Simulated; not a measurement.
## Notes on NaNbO$_{3}$

```yaml
crystal:
  lattice:
    - [3.98715, 0.00000, 0.00000]
    - [0.00000, 3.98715, 0.00000]
    - [0.00000, 0.00000, 3.98715]
  atoms:
    - { symbol: Nb, position: [0.50000, 0.50000, 0.50000] }
    - { symbol: Na, position: [0.00000, 0.00000, 0.00000] }
    - { symbol: O, position: [0.50000, 0.50000, 0.00000] }
    - { symbol: O, position: [0.00000, 0.50000, 0.50000] }
    - { symbol: O, position: [0.50000, 0.00000, 0.50000] }
```

Method: r2SCAN, no spin polarisation; PAW, plane waves to 500 eV, 7×7×7 Γ-centred mesh, fermi-dirac occupations (width 0.1 eV), atoms fixed.

(1) Which orbitals make up the band edges?

(2) How is the charge shared?

(3) Is there a gap, and of what kind?

(4) Describe some of the short contacts.

(5) Is it stable against the elements?

(6) What does the stress say?

Origin: a database entry at a rescaled volume.

## Answers

(1) Within 0.7 eV of the edges, the states project mainly on O p (99 %) below the gap and on Nb d (89 %) above it.

(2) Bader charges in e: Na +0.91, Nb +2.91, O -1.27. In the mean Nb gives up most and O takes most.

(3) The gap is 2.01 eV, indirect (the least direct gap found is 2.82 eV).

(4) Nb–O at 1.99 Å: least valence density 0.84 e/Å³ and ELF 0.24 there. Na–O at 2.82 Å: least valence density 0.05 e/Å³ and ELF 0.01 there, a closed-shell (ionic or weak) contact. These are pseudo-fields; inside the PAW spheres they differ from the all-electron ones.

(5) -2.70 eV an atom against the elements' usual phases (free molecules for gases, crystals otherwise, with no correction for O₂ or N₂), so it is bound against them; other compounds may still compete. Relaxing would lower it.

(6) The pressure is -5.5 GPa (compression positive), so with the atoms held at these fractions the cell would first shrink.

Time and hardware: the run behind this (5 atoms in its input) needed 51 s of wall time on one thread of Intel Xeon Platinum 8488C (Sapphire Rapids). Launch command: `dft run input.yaml --threads 1 --pin off --max-ram 2560MiB --backend cpu --events-out ev --progress --plain --runs-dir out`. The host was shared, and the program was a development build.
